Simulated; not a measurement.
## CaClF: where the heat goes in a short trajectory

Level of theory: DFT PBE, scalar-relativistic, plane waves, PAW. Cutoff 420 eV, shifted (0.5, 0.5, 0.5 steps) 2×2×2 k-points, Fermi–Dirac smearing of 0.039 eV. The mesh is coarse. No spin polarisation.

18 atoms start on the lattice sites below (V = 313.3 Å³, 1.01 times the source cell's; static pressure 0.68 GPa, largest force component 0.06 eV/Å) with velocities drawn for 450 K; Langevin thermostat aiming at the same temperature, fixed cell, 39 steps of 4 fs.

```
CELL_PARAMETERS angstrom
-3.90694 3.90694 0.00000
0.00000 0.00000 -6.84065
-3.90694 -7.81387 0.00000
ATOMIC_POSITIONS crystal
Ca 0.00000 0.80380 0.50000
Ca 0.33333 0.80380 0.16667
Ca 0.66667 0.80380 0.83333
Ca 0.50000 0.19620 0.50000
Ca 0.83333 0.19620 0.16667
Ca 0.16667 0.19620 0.83333
Cl 0.00000 0.35680 0.50000
Cl 0.33333 0.35680 0.16667
Cl 0.66667 0.35680 0.83333
Cl 0.50000 0.64320 0.50000
Cl 0.83333 0.64320 0.16667
Cl 0.16667 0.64320 0.83333
F 0.33333 0.00000 0.66667
F 0.66667 0.00000 0.33333
F 0.00000 0.00000 0.00000
F 0.16667 0.00000 0.33333
F 0.50000 0.00000 0.00000
F 0.83333 0.00000 0.66667
```

| t (fs) | T (K) | kinetic energy (meV/atom) | potential energy over the first frame (meV/atom) | P with the kinetic part (GPa) |
| --- | --- | --- | --- | --- |
| 0.0 | 425 | 54.9 | 0.0 | 1.02 |
| 8.0 | 339 | 43.8 | 6.0 | 1.31 |
| 16.0 | 285 | 36.8 | 17.2 | 1.72 |
| 24.0 | 390 | 50.5 | 26.3 | 2.14 |
| 32.0 | 355 | 45.8 | 34.9 | 2.37 |
| 40.0 | 379 | 49.0 | 36.9 | 2.50 |
| 48.0 | 481 | 62.2 | 36.7 | 2.64 |
| 56.0 | 383 | 49.5 | 40.9 | 2.68 |
| 64.0 | 321 | 41.5 | 47.6 | 2.78 |
| 72.0 | 399 | 51.6 | 54.7 | 2.91 |
| 80.0 | 470 | 60.7 | 54.7 | 2.83 |
| 88.0 | 455 | 58.8 | 53.0 | 2.73 |
| 96.0 | 453 | 58.6 | 56.1 | 2.82 |
| 104.0 | 409 | 52.8 | 60.9 | 2.94 |
| 112.0 | 458 | 59.2 | 65.8 | 3.02 |
| 120.0 | 312 | 40.3 | 65.3 | 2.82 |
| 128.0 | 427 | 55.2 | 57.6 | 2.60 |
| 136.0 | 594 | 76.8 | 54.1 | 2.51 |
| 144.0 | 425 | 54.9 | 56.6 | 2.36 |
| 152.0 | 462 | 59.8 | 60.3 | 2.42 |

T counts 3N degrees of freedom. Means over every step of the second half, not only the rows shown: T = 448 K, kinetic energy 57.9 meV/atom, potential energy 58.7 meV/atom, P = 2.70 GPa.

Question: Does the potential energy follow equipartition for harmonic vibrations?

Answer: In a harmonic crystal each vibration holds as much potential as kinetic energy on average; T is counted on all 3N degrees of freedom here, and the thermostat also drives the centre of mass, which has no potential energy, so the share is (N − 1)/N of the kinetic energy, 54.7 meV/atom. The run has 58.7, a ratio of 1.07. That is near one, as for a crystal vibrating about its sites. The time step adds a little: a Verlet scheme lowers a mode's mean kinetic energy against its potential energy by the factor 1 − (ωΔt)²/4. So short a run gives a rough mean.

Question: Split the rise of pressure into the kinetic part and the rest. Can a thermal Grüneisen parameter be estimated?

Answer: The program counts the kinetic part as N k_B T/V = 0.36 GPa. The pressure lies 2.01 GPa over the static one in all, so the forces add 1.66 GPa. For a harmonic mode with ω ∝ V^(−γ) and an amplitude that scales with the cell, the forces add (2γ − 2/3)U/V, which needs no equipartition; when U equals the kinetic energy K, this and the kinetic part 2K/(3V) sum to the Mie–Grüneisen γE_th/V. With U = N × 58.7 meV, γ = 1/3 + V ΔP_forces/(2U) = 1.87, for harmonic vibrations a mean over the modes weighted by their potential energy, for uniform scaling of the cell (in a layered or otherwise anisotropic crystal this differs from γ under hydrostatic pressure). Most solids fall between 1 and 3, and tetrahedral, framework and layered ones often lower; anharmonic motion and pressure swings in a cell of 18 atoms make this value uncertain by tenths or more. The mean pressure differs by 0.3 GPa between the two halves of this window, worth 0.3 in γ, so slow motion isn't averaged out and the value is a rough guess.

Cost: 1 run of about 13 core-minutes (earlier runs that led there not counted), on Arm Neoverse N1 (shared hosts).